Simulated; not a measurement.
# SnSe2 (P-3m1): settings compared

Aim: see how the results for SnSe2 move with the level of theory and the settings. Levels: BPBE, RPBE+D3(BJ), BLYP+D4. Tasks: relaxation of cell and atoms.

Everything below comes from runs of the program. Logs are shortened: lines on timing, memory, paths and dates and some standing lists are left out, and cuts for length are marked.

## 1. The structure

The structure is trigonal, space group P-3m1 (No. 164). The conventional cell has a = 3.811 Å, b = 3.811 Å, c = 6.136 Å, α = 90.00°, β = 90.00°, γ = 120.00°. Around Sn (site symmetry -3m) lie 6 Se at 2.68 Å. Se (site symmetry 3m) is surrounded by 3 Sn at 2.68 Å.

## 2. Relaxation of cell and atoms, BPBE

Input file input.yaml:

```yaml
crystal:
  lattice:
    - [3.811, 0.0, 0.0]
    - [-1.9055, 3.3004228138, 0.0]
    - [0.0, 0.0, 6.136]
  atoms:
    - { symbol: Sn, position: [0.0, 0.0, 0.0] }
    - { symbol: Se, position: [0.6666666667, 0.3333333333, 0.751] }
    - { symbol: Se, position: [0.3333333333, 0.6666666667, 0.249] }
hamiltonian:
  xc: { exchange: b88, correlation: pbe }
  pseudopotentials: { kind: paw }
kpoints:
  mp_grid: { grid: [8, 8, 5] }
scf:
  occupations: { method: fermi_dirac, width: 0.05 }
output:
  forces: true
  stress: true
relax:
  f_tol: 0.01
  max_steps: 40
  cell: { stress_tol: 0.05 }
```

Potentials or basis: built-in PAW.

Started as:

```bash
> dft run input.yaml --threads 2 --pin off --max-ram 5120MiB --backend cpu --events-out ev --progress --plain --runs-dir out
```

Standard output:

```text
Warning: RAYON_NUM_THREADS=2 ignored (pool sized by the plan → 2); use --threads N
Engine: dft, aarch64-unknown-linux-gnu
Pseudopotentials: kind: paw
Pseudopotential: Sn, paw, valence charge 14, recommended cutoff 420 eV (normal), Sn.paw
Pseudopotential: Se, paw, valence charge 16, recommended cutoff 420 eV (normal), Se.paw
Functional definition: unnamed
  exchange = b88_x
  correlation = pbe_c
Crystal: 3 atoms, lattice volume = 77.178 Å³
Basis set: ecut = 420 eV, 1485 PW (Γ), exchange–correlation on 54×54×90 points (8 copies of the dense FFT grid, shifted against one another)
Bands: 28, of which v1, the nominal top of the filled ones, is band 23 counted from 1 (22 counted from 0)
Symmetry: 12 space group operations
Space group: P-3m1 (ITA 164), of the structure as read, at distance tolerance 4.3e-5 Å
k-points: 40 of 320
Non-local potential: Sn, projectors of the file, l = 0: 2, l = 1: 2, l = 2: 2, l = 3: 2
Non-local potential: Se, projectors of the file, l = 0: 2, l = 1: 2, l = 2: 3, l = 3: 1
PAW form: soft (Blöchl's): semilocal exchange-correlation on the pseudo side does not see the compensation charge
PAW frozen core: Sn, regenerated for the run's functional, and the local potential with it (the file was generated under x = pbe(κ = 0.804, μ = 0.2195149727645171), c = pbe(β = 0.06672455060314922))
PAW frozen core: Se, regenerated for the run's functional, and the local potential with it (the file was generated under x = pbe(κ = 0.804, μ = 0.2195149727645171), c = pbe(β = 0.06672455060314922))
PAW one-centre angular grid: Sn, 590 points (default); XC on 64 Gauss nodes
PAW one-centre angular grid: Se, 590 points (default); XC on 64 Gauss nodes
Initial density: superposition of atomic densities (neutral atoms: chi_scale 0, normalization atom), corrected by the library's trained network
Initial wavefunctions: pseudopotential atomic-orbital guess
Functional: x = b88, c = pbe(β = 0.06672455060314922)
SCF iter   1: F=—  HF=-17005.654831 eV  |F-HF|=—  |Δ(HF+E_count)|=         —  Δρ=1.92e-3  dr2=4.50e-3  ethr=1.77e-3  ⟨swp⟩=6.5  Hψ=4985  notcnv=0
preconditioner: auto → Resta (q_TF=auto, 2.503 Å⁻¹)  ε∞=2.8  [insulator: Δε(μ)=0.830 eV  Ē_g=16.256 eV  σ=0.050 eV  W_gap=1.00  n_scr=22 (ndim 8)  ℏωp=21.6 eV  f_vac=0.080  D(μ)=0.00/eV (n_scr^D=0)  ε∞_Penn≈2.8]
SCF iter   2: F=—  HF=-17005.652984 eV  |F-HF|=—  |Δ(HF+E_count)|=   1.85e-3  Δρ=6.87e-4  dr2=2.90e-4  ethr=9.77e-6  ⟨swp⟩=2.0  Hψ=2511  notcnv=0  defer=12
SCF iter   3: F=—  HF=-17005.653052 eV  |F-HF|=—  |Δ(HF+E_count)|=   6.82e-5  Δρ=3.61e-4  dr2=8.42e-5  ethr=6.31e-7  ⟨swp⟩=2.1  Hψ=1929  notcnv=0  defer=12
SCF iter   4: F=—  HF=-17005.653099 eV  |F-HF|=—  |Δ(HF+E_count)|=   4.76e-5  Δρ=8.33e-5  dr2=5.33e-6  ethr=1.83e-7  ⟨swp⟩=2.0  Hψ=1422  notcnv=0  defer=12
SCF iter   5: F=—  HF=-17005.653105 eV  |F-HF|=—  |Δ(HF+E_count)|=   5.74e-6  Δρ=2.10e-5  dr2=4.70e-7  ethr=1.16e-8  ⟨swp⟩=2.0  Hψ=1422  notcnv=0  defer=12
SCF iter   6: F=-17005.653106 eV  HF=-17005.653106 eV  |F-HF|=8.75e-8  |Δ(HF+E_count)|=   7.71e-7  Δρ=6.09e-6  dr2=2.76e-8  ethr=2.17e-10  ⟨swp⟩=5.0  Hψ=4225  notcnv=0
SCF 1 converged in 6 iterations: F = -17005.653106 eV  dr2 = 2.76e-8
relax step   1: F+E_penalty+E_count = -17005.65310596 eV  Δ(F+E_penalty+E_count) = +0.000e0 eV  max|allowed force component| = 7.677e-1 eV/Å  Δτ_max = 0.0000 Å  P = +5.466 GPa  Ω = 77.178 Å³  (6 SCF iters, dr2 threshold 1.00e-7 eV, accepted)
Crystal: 3 atoms, lattice volume = 84.268 Å³
Basis set: ecut = 420 eV, 1677 PW (Γ), exchange–correlation on 54×54×90 points (8 copies of the dense FFT grid, shifted against one another)
Initial density: handed on by an earlier stage of this run
Initial wavefunctions: those handed on with the density
iter 1 solved again at ethr=1.56e-4 eV; its pass at ethr=3.10e-3 eV (dr2=7.16e-2 eV) is discarded
SCF iter   1: F=—  HF=-17005.572796 eV  |F-HF|=—  |Δ(HF+E_count)|=         —  Δρ=9.77e-3  dr2=7.33e-2  ethr=1.56e-4  ⟨swp⟩=2.1  Hψ=6394  notcnv=0
preconditioner: auto → LDOS  [metal: Δε(μ)=0.104 eV  Ē_g=15.477 eV  σ=0.050 eV  W_gap=0.46  n_scr=22 (ndim 8)  ℏωp=20.6 eV  f_vac=0.072  D(μ)=0.51/eV (n_scr^D=2)  β→1.0]
SCF iter   2: F=—  HF=-17005.564849 eV  |F-HF|=—  |Δ(HF+E_count)|=   7.95e-3  Δρ=4.75e-3  dr2=3.70e-2  ethr=1.56e-4  ⟨swp⟩=3.0  Hψ=2436  notcnv=0
[... 175 lines left out ...]
SCF iter   1: F=—  HF=-17005.811075 eV  |F-HF|=—  |Δ(HF+E_count)|=         —  Δρ=2.03e-3  dr2=4.32e-3  ethr=9.55e-6  ⟨swp⟩=2.0  Hψ=6700  notcnv=0
preconditioner: auto → Resta (q_TF=auto, 2.362 Å⁻¹)  ε∞=2.3  [insulator: Δε(μ)=0.785 eV  Ē_g=15.851 eV  σ=0.050 eV  W_gap=1.00  n_scr=24 (ndim 8)  ℏωp=18.1 eV  f_vac=0.316  D(μ)=0.00/eV (n_scr^D=0)  ε∞_Penn≈2.3]
SCF iter   2: F=—  HF=-17005.810045 eV  |F-HF|=—  |Δ(HF+E_count)|=   1.03e-3  Δρ=9.07e-4  dr2=5.17e-4  ethr=9.39e-6  ⟨swp⟩=2.0  Hψ=1490  notcnv=0
SCF iter   3: F=—  HF=-17005.810065 eV  |F-HF|=—  |Δ(HF+E_count)|=   2.00e-5  Δρ=2.90e-4  dr2=6.63e-5  ethr=1.12e-6  ⟨swp⟩=2.6  Hψ=1903  notcnv=0
SCF iter   4: F=—  HF=-17005.810112 eV  |F-HF|=—  |Δ(HF+E_count)|=   4.69e-5  Δρ=7.38e-5  dr2=9.44e-6  ethr=1.44e-7  ⟨swp⟩=2.6  Hψ=1984  notcnv=0
SCF iter   5: F=—  HF=-17005.810128 eV  |F-HF|=—  |Δ(HF+E_count)|=   1.61e-5  Δρ=1.91e-5  dr2=9.24e-7  ethr=2.05e-8  ⟨swp⟩=2.0  Hψ=2040  notcnv=0
SCF iter   6: F=—  HF=-17005.810130 eV  |F-HF|=—  |Δ(HF+E_count)|=   2.04e-6  Δρ=8.37e-6  dr2=1.47e-7  ethr=2.01e-9  ⟨swp⟩=2.1  Hψ=2045  notcnv=0
SCF iter   7: F=-17005.810131 eV  HF=-17005.810131 eV  |F-HF|=5.37e-8  |Δ(HF+E_count)|=   7.79e-7  Δρ=2.07e-6  dr2=6.95e-9  ethr=1.05e-10  ⟨swp⟩=5.2  Hψ=4229  notcnv=0
SCF 16 converged in 7 iterations: F = -17005.810131 eV  dr2 = 6.95e-9
relax step  16: F+E_penalty+E_count = -17005.81013094 eV  Δ(F+E_penalty+E_count) = -1.797e-3 eV  max|allowed force component| = 1.494e-3 eV/Å  Δτ_max = 0.0270 Å  P = +0.037 GPa  Ω = 109.215 Å³  energy of the carried Pulay correction = -3.778e-4 eV  (7 SCF iters, dr2 threshold 4.84e-8 eV, accepted)
Crystal: 3 atoms, lattice volume = 113.078 Å³
Basis set: ecut = 420 eV, 2237 PW (Γ), exchange–correlation on 54×54×120 points (8 copies of the dense FFT grid, shifted against one another)
iter 1 solved again at ethr=2.50e-5 eV; its pass at ethr=3.10e-3 eV (dr2=1.15e-2 eV) is discarded
SCF iter   1: F=—  HF=-17005.814522 eV  |F-HF|=—  |Δ(HF+E_count)|=         —  Δρ=3.15e-3  dr2=1.11e-2  ethr=2.50e-5  ⟨swp⟩=2.0  Hψ=6709  notcnv=0
[... 55 lines left out ...]
Basis set: ecut = 420 eV, 2347 PW (Γ), exchange–correlation on 54×54×128 points (8 copies of the dense FFT grid, shifted against one another)
iter 1 solved again at ethr=3.77e-7 eV; its pass at ethr=3.10e-3 eV (dr2=1.74e-4 eV) is discarded
SCF iter   1: F=—  HF=-17005.786518 eV  |F-HF|=—  |Δ(HF+E_count)|=         —  Δρ=8.49e-4  dr2=7.08e-5  ethr=3.77e-7  ⟨swp⟩=3.0  Hψ=7594  notcnv=0
preconditioner: auto → Resta (q_TF=auto, 2.326 Å⁻¹)  ε∞=2.2  [insulator: Δε(μ)=0.794 eV  Ē_g=15.797 eV  σ=0.050 eV  W_gap=1.00  n_scr=36 (ndim 8)  ℏωp=17.3 eV  f_vac=0.367  D(μ)=0.00/eV (n_scr^D=0)  ε∞_Penn≈2.2  vacuum switching on, ρ_ref=1.8e-2 e/Å³]
SCF iter   2: F=—  HF=-17005.799184 eV  |F-HF|=—  |Δ(HF+E_count)|=   1.27e-2  Δρ=4.27e-4  dr2=3.08e-5  ethr=1.54e-7  ⟨swp⟩=3.8  Hψ=2246  notcnv=0  defer=1
SCF iter   3: F=—  HF=-17005.806388 eV  |F-HF|=—  |Δ(HF+E_count)|=   7.20e-3  Δρ=2.70e-4  dr2=9.84e-6  ethr=6.70e-8  ⟨swp⟩=3.0  Hψ=1861  notcnv=0  defer=2
SCF iter   4: F=—  HF=-17005.814610 eV  |F-HF|=—  |Δ(HF+E_count)|=   8.22e-3  Δρ=7.11e-5  dr2=1.46e-6  ethr=2.14e-8  ⟨swp⟩=3.9  Hψ=2007  notcnv=0  defer=2
SCF iter   5: F=—  HF=-17005.815965 eV  |F-HF|=—  |Δ(HF+E_count)|=   1.35e-3  Δρ=1.22e-5  dr2=7.02e-7  ethr=3.17e-9  ⟨swp⟩=3.1  Hψ=1846  notcnv=0  defer=3
SCF iter   6: F=—  HF=-17005.815991 eV  |F-HF|=—  |Δ(HF+E_count)|=   2.60e-5  Δρ=3.46e-6  dr2=3.06e-8  ethr=1.53e-9  ⟨swp⟩=2.7  Hψ=1457  notcnv=0  defer=3
SCF iter   7: F=—  HF=-17005.815990 eV  |F-HF|=—  |Δ(HF+E_count)|=   4.84e-8  Δρ=1.31e-6  dr2=2.27e-9  ethr=6.66e-11  ⟨swp⟩=2.0  Hψ=2040  notcnv=0  defer=3
SCF iter   8: F=—  HF=-17005.815991 eV  |F-HF|=—  |Δ(HF+E_count)|=   8.06e-8  Δρ=3.87e-7  dr2=5.51e-10  ethr=4.93e-12  ⟨swp⟩=3.4  Hψ=2317  notcnv=0  defer=3
SCF iter   9: F=—  HF=-17005.815991 eV  |F-HF|=—  |Δ(HF+E_count)|=   1.00e-8  Δρ=1.50e-7  dr2=2.15e-10  ethr=1.20e-12  ⟨swp⟩=2.1  Hψ=1416  notcnv=0  defer=3
SCF iter  10: F=-17005.815991 eV  HF=-17005.815991 eV  |F-HF|=6.55e-11  |Δ(HF+E_count)|=  2.91e-11  Δρ=5.01e-8  dr2=1.65e-11  ethr=1.00e-12  ⟨swp⟩=5.1  Hψ=5100  notcnv=0
SCF 22 converged in 10 iterations: F = -17005.815991 eV  dr2 = 1.65e-11
relax step  22: F+E_penalty+E_count = -17005.81599057 eV  Δ(F+E_penalty+E_count) = -2.936e-3 eV  max|allowed force component| = 1.327e-3 eV/Å  Δτ_max = 0.0000 Å  P = +0.001 GPa  Ω = 119.700 Å³  stress off target by 4.40e-2 GPa  SCF on the basis re-selected at this cell (its energy is not comparable with the rows above)  (10 SCF iters)
basis re-selected at this cell: Δ(F+E_penalty+E_count) = -2.936e-3 eV, ΔP = +0.005 GPa vs the last step (what re-selecting the basis moved, of the pressure what is left beyond the Pulay correction that the steps carried, after the strain that the cell walked since its last selection, with what the two solves' SCF thresholds leave and, on support functions, any second-order correction that the steps lacked; it is no measure of the basis error at this ecutwfc). The dense FFT grid was sized anew with the basis: this SCF ran on 27×27×64 points, the steps before it on 27×27×60, so part of this shift can come from that change (see relax.cell in the input reference). This SCF's stress stands 4.40e-2 GPa from its target on what of the cell is left free (relax.cell.stress_tol is 5.00e-2 GPa) and its largest allowed force component is 1.33e-3 eV/Å (relax.f_tol is 1.00e-2 eV/Å): within both
SCF converged after 10 iterations
Free energy (F): -17005.815991 eV
Harris-Foulkes:  -17005.815991 eV  (|F-HF|=6.55e-11)
Internal energy: -17005.815944 eV  (E = F + TS)
E sigma→0 (E₀):  -17005.815967 eV
Entropy (-TS):   -0.000046 eV (-0.015 meV/atom)
Fermi energy:    3.402345 eV
--- Per-component energies (eV) ---
  E_band       = -1084.587502
  E_kinetic    = 423.546378
  E_local      = -10585.713473  (includes V_loc(G=0)·N_el)
  E_nonlocal   = -1221.813621
  E_hartree    = 5259.400443
  E_xc         = -591.205397
  E_vxc        = -291.105682  (∫ρ·V_xc dr)
  E_paw        = -8003.492353  (= ΣΔE_a)
  E_vpaw       = 71.699646  (= ΣTr[D̂ρ^β])
  E_aug_tail   = -0.001218  (compensation charges beyond the density's cutoff)
  E_ewald      = -2286.272237
  E_core_change = -0.264466  (= ΣΔE_core)
  E_smearing   = -0.000046  (= −TS)
  E_closure    = -0.000000  (closes the sum)
  Σ components = -17005.815991   (vs F -17005.815991, Δ=0.00e0)
--- Forces (eV/Å), atoms counted from 1 ---
  atom   1  Sn     0.00000000     0.00000000     0.00000000
  atom   2  Se     0.00000000    -0.00000000     0.00132674
  atom   3  Se    -0.00000000     0.00000000    -0.00132674
  max |Σ_I F_I| component: 9.25e-18 eV/Å
--- Stress (GPa, compression-positive) ---
       -0.021177      -0.000000       0.000000
       -0.000000      -0.021177       0.000000
        0.000000       0.000000       0.044049
  P = ⅓ Tr σ = 0.0006 GPa (0.006 kbar)
--- Relaxed structure (19 steps of the walk, 18 accepted, 3 SCFs on fresh bases) ---
  F+E_penalty+E_count = -17005.81599057 eV   max|allowed force component| = 1.327e-3 eV/Å   (the final SCF, on the basis selected at the relaxed cell)
  cell:  # Å, volume = 119.6998 Å³
    - [3.8725656329139926, -2.6900192508789375e-32, 2.531665765696009e-16]
    - [-1.9362828164569963, 3.3537402159260807, -1.2658328828480047e-16]
    - [4.076174531189622e-16, 5.512223095739005e-32, 9.216479658779381]
  atoms:
    - { symbol: Sn, position: [6.632707724287019e-34, 1.0242349173138406e-34, -5.654248617916582e-19] }
    - { symbol: Se, position: [0.6666666666666666, 0.33333333333333337, 0.8272722494843013] }
    - { symbol: Se, position: [0.33333333333333337, 0.6666666666666667, 0.17272775051569883] }
```

It took 81 s on 2 threads of Arm Neoverse V1, shared host; peak memory 0.46 GiB.

Results:

* Free energy: -17005.8160 eV
* Relaxed volume: 39.90 Å³/atom
* Relaxed cell: a = 3.873 Å, b = 3.873 Å, c = 9.216 Å, α = 90.00°, β = 90.00°, γ = 120.00°
* Space group after relaxing (to 0.05 Å): P-3m1 (No. 164)
* Energy gained by relaxing: 54.3 meV/atom
* Ionic steps: 21
* Pressure after relaxing: 0.0 GPa
* Band gap on the k mesh: 0.79 eV

Step by step:
```csv
step,energy change (eV),largest force (eV/Å),volume (Å³)
1,0.0000,0.7677,77.18
2,-0.0996,0.0503,81.97
3,-0.1093,0.0195,84.38
4,-0.1196,0.0075,86.66
5,-0.1265,0.0395,90.04
6,-0.1281,0.0077,92.09
7,-0.1281,0.0006,92.78
8,-0.1358,0.0040,92.78
9,-0.1402,0.0769,95.99
10,-0.1425,0.1602,99.33
11,-0.1485,0.0075,102.59
12,-0.1498,0.0542,106.44
13,-0.1500,0.0004,106.74
14,-0.1552,0.0029,106.74
15,-0.1570,0.0015,109.21
16,-0.1589,0.0289,113.08
17,-0.1599,0.0322,116.95
18,-0.1598,0.0136,120.21
19,-0.1600,0.0123,119.46
20,-0.1599,0.0005,119.70
21,-0.1629,0.0013,119.70
```

Final structure:
```yaml
crystal:
  lattice:
    - [3.87257, 0.00000, 0.00000]
    - [-1.93628, 3.35374, 0.00000]
    - [0.00000, 0.00000, 9.21648]
  atoms:
    - { symbol: Sn, position: [0.00000, 0.00000, 0.00000] }
    - { symbol: Se, position: [0.66667, 0.33333, 0.82727] }
    - { symbol: Se, position: [0.33333, 0.66667, 0.17273] }
```

Caveat: the volume moved by over 15 %; odd divisions of the mesh miss points on the zone boundary, where band edges often lie, so the gap on the mesh can be too wide; the plane-wave basis is chosen anew once the cell has moved, so the energies of steps on either side of that aren't comparable; spin-orbit coupling is left out, which moves the levels of the heavy elements; the volume moved by +55 % from the deposited cell, more than functionals usually miss; the PAW data sets come from PBE, with cores solved anew for the run's functional, which leaves a small shift of forces and pressure. A k mesh can miss the band edges.

## 3. Relaxation of cell and atoms, RPBE+D3(BJ)

input.yaml: that of step 2 with these lines changed.

```diff
@@ -10,4 +10,5 @@
 hamiltonian:
-  xc: { exchange: b88, correlation: pbe }
+  xc: rpbe
   pseudopotentials: { kind: paw }
+  dispersion: d3bj
 kpoints:
@@ -19,2 +20,6 @@
   stress: true
+  write_density: true
+  write_potential: true
+  elf: true
+  volumetric_format: npy
 relax:
```

Potentials or basis: built-in PAW.

Started as:

```bash
> dft run input.yaml --threads 2 --pin off --max-ram 5120MiB --backend cpu --events-out ev --progress --plain --runs-dir out
```

Wall time 29 s (2 threads of Intel Xeon Platinum 8259CL at 2.50GHz (Skylake/Cascade Lake), shared host); peak memory 0.57 GiB.

It converged, with:

- Free energy: -16989.0905 eV
- Relaxed volume: 20.62 Å³/atom
- Relaxed cell: a = 3.630 Å, b = 3.630 Å, c = 5.421 Å, α = 90.00°, β = 90.00°, γ = 120.00°
- Space group after relaxing (to 0.05 Å): P-3m1 (No. 164)
- Energy gained by relaxing: 130.5 meV/atom
- Ionic steps: 8
- Pressure after relaxing: 0.0 GPa
- Band gap on the k mesh: none (metal or under the smearing width)

The path:
```csv
step,energy change (eV),largest force (eV/Å),volume (Å³)
1,0.0000,0.2318,77.18
2,-0.2675,0.0538,68.62
3,-0.3531,0.2242,63.09
4,-0.3854,0.0344,60.47
5,-0.3931,0.0117,62.18
6,-0.3944,0.0155,61.87
7,-0.3944,0.0002,61.86
8,-0.3915,0.0016,61.86
```

Final structure:
```xyz
3
Lattice="3.6299 0.0000 0.0000 -1.8149 3.1436 0.0000 0.0000 0.0000 5.4213" Properties=species:S:1:pos:R:3 pbc="T T T"
Sn    0.0000    0.0000    0.0000
Se    1.8149    1.0479    3.8092
Se    0.0000    2.0957    1.6120
```

Levels at points of the mesh, in eV from the Fermi level:
```csv
k point,band 19,band 20,band 21,band 22,band 23,band 24,band 25,band 26,band 27,band 28
"(0.00, 0.00, 0.00)",-1.24,-1.24,-0.92,-0.92,-0.13,1.21,3.15,4.81,4.81,7.68
"(0.00, -0.50, 0.00)",-5.19,-4.91,-3.63,-3.41,-0.43,1.69,3.28,3.72,4.11,7.48
```

Caveat: the volume moved by over 15 %; the plane-wave basis is chosen anew once the cell has moved, so the energies of steps on either side of that aren't comparable; the volume moved by -20 % from the deposited cell, more than functionals usually miss; the PAW data sets come from PBE, with cores solved anew for the run's functional, which leaves a small shift of forces and pressure.

## 4. Relaxation of cell and atoms, BLYP+D4

input.yaml: that of step 3 with these lines changed.

```diff
@@ -10,5 +10,5 @@
 hamiltonian:
-  xc: rpbe
+  xc: blyp
   pseudopotentials: { kind: paw }
-  dispersion: d3bj
+  dispersion: d4
 kpoints:
```

Started as:

```bash
> dft run input.yaml --threads 2 --pin off --max-ram 5120MiB --backend cpu --events-out ev --progress --plain --runs-dir out
```

It took 27 s on 2 threads of Intel Xeon Platinum 8259CL at 2.50GHz (Skylake/Cascade Lake), shared host; peak memory 0.56 GiB.

The run converged. Its results:

```
Free energy                            : -17003.8623 eV
Relaxed volume                         : 25.79 Å³/atom
Relaxed cell                           : a = 3.904 Å, b = 3.904 Å, c = 5.862 Å, α = 90.00°, β = 90.00°, γ = 120.00°
Space group after relaxing (to 0.05 Å) : P-3m1 (No. 164)
Energy gained by relaxing              : 46.5 meV/atom
Ionic steps                            : 7
Pressure after relaxing                : 0.0 GPa
Band gap on the k mesh                 : 0.24 eV, indirect (least direct gap 0.35 eV)
```

Step by step:
| step | energy change (eV) | largest force (eV/Å) | volume (Å³) |
| --- | --- | --- | --- |
| 1 | 0.0000 | 1.0780 | 77.18 |
| 2 | -0.0061 | 0.8831 | 79.49 |
| 3 | -0.1292 | 0.0987 | 79.85 |
| 4 | -0.1391 | 0.0276 | 77.03 |
| 5 | -0.1393 | 0.0057 | 77.40 |
| 6 | -0.1394 | 0.0014 | 77.37 |
| 7 | -0.1395 | 0.0012 | 77.37 |

Final structure:
```
Sn Se
1.0
     3.90385    0.00000    0.00000
    -1.95192    3.38083    0.00000
     0.00000    0.00000    5.86217
Sn Se
1 2
Cartesian
  0.0000 0.0000 0.0000
  1.9519 1.1269 4.2676
  0.0000 2.2539 1.5946
```

Levels at points of the mesh, in eV from the valence-band top:
| k point | band 19 | band 20 | band 21 | band 22 | band 23 | band 24 | band 25 | band 26 | band 27 | band 28 |
| --- | --- | --- | --- | --- | --- | --- | --- | --- | --- | --- |
| (0.00, 0.00, 0.00) | -0.91 | -0.91 | -0.82 | -0.82 | -0.11 | 0.24 | 2.81 | 4.24 | 4.24 | 8.37 |
| (0.00, -0.50, 0.00) | -4.14 | -3.30 | -2.80 | -1.86 | -0.47 | 1.01 | 3.36 | 4.56 | 5.03 | 6.76 |

Caveat: odd divisions of the mesh miss points on the zone boundary, where band edges often lie, so the gap on the mesh can be too wide; the plane-wave basis is chosen anew once the cell has moved, so the energies of steps on either side of that aren't comparable; spin-orbit coupling is left out, which moves the levels of the heavy elements; the PAW data sets come from PBE, with cores solved anew for the run's functional, which leaves a small shift of forces and pressure. A k mesh can miss the band edges.

## 5. Summary

| level | gap on the mesh (eV) | pressure (GPa) | relaxed volume (Å³/atom) |
| --- | --- | --- | --- |
| BPBE | 0.79 | 0.0 | 39.90 |
| RPBE+D3(BJ) | none | 0.0 | 20.62 |
| BLYP+D4 | 0.24 | 0.0 | 25.79 |

Alike in all rows: task relaxation of cell and atoms; potentials or basis built-in PAW; no spin polarisation; cell relaxed; k mesh 8 × 8 × 5; cutoff (eV) 420; smearing fermi-dirac 0.05 eV.

Caveats: the plane-wave basis is chosen anew once the cell has moved, so the energies of steps on either side of that aren't comparable; the PAW data sets come from PBE, with cores solved anew for the run's functional, which leaves a small shift of forces and pressure; the volume moved by over 15 % (some runs); odd divisions of the mesh miss points on the zone boundary, where band edges often lie, so the gap on the mesh can be too wide (some runs); spin-orbit coupling is left out, which moves the levels of the heavy elements (some runs); the volume moved by +55 % from the deposited cell, more than functionals usually miss (some runs); the volume moved by -20 % from the deposited cell, more than functionals usually miss (some runs).

Total energies depend on the potentials used, so only differences within one code and one set of settings carry meaning.
